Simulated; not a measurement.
CsBr:

```
Cs Br
1.0
     0.00000    3.66104    3.66104
     3.66104    0.00000    3.66104
     3.66104    3.66104    0.00000
Cs Br
1 1
Direct
  0.00000 0.00000 0.00000
  0.50000 0.50000 0.50000
```

The cell comes from a database or a generator and needn't be the stable form of this composition.

| Item | Value |
| --- | --- |
| Program | unnamed code |
| Task | relaxation of cell and atoms |
| Functional | PBEsol |
| Potentials or basis | all-electron LAPW, scalar-relativistic |
| Basis error allowed | 0.001 eV/atom |
| k mesh | 6 × 6 × 6 |
| Occupations | fermi-dirac, width 0.05 eV |
| Spin | no spin polarisation |

At the start: volume 49.07 Å³/atom.

**Question.** How do energy, volume and symmetry change on relaxing?

**Answer.** Over 5 steps the energy falls by 4.7 meV/atom and the volume is 46.57 Å³/atom (-5.1 %); space group Fm-3m (No. 225, to 0.05 Å).

The path:
```tsv
step	energy change (eV)	largest force (eV/Å)	volume (Å³)
1	0.0000	0.0000	98.14
2	-0.0056	0.0000	96.25
3	-0.0094	0.0000	92.73
4	-0.0095	0.0000	93.14
5	-0.0095	0.0000	93.14
```

Final structure:
```
Cs Br
1.0
     0.00000    3.59782    3.59782
     3.59782    0.00000    3.59782
     3.59782    3.59782    0.00000
Cs Br
1 1
Direct
  0.00000 0.00000 0.00000
  0.50000 0.50000 0.50000
```

The PBEsol cell relaxation behind this (2 atoms in its input) took 26 s of wall time on one thread of AMD EPYC 7571, with a peak memory of 0.29 GiB. Command: `dft run input.yaml --threads 1 --pin off --max-ram 3072MiB --backend cpu --events-out ev --progress --plain --runs-dir out`. The host was shared, so the time is rough. The program was a development build.
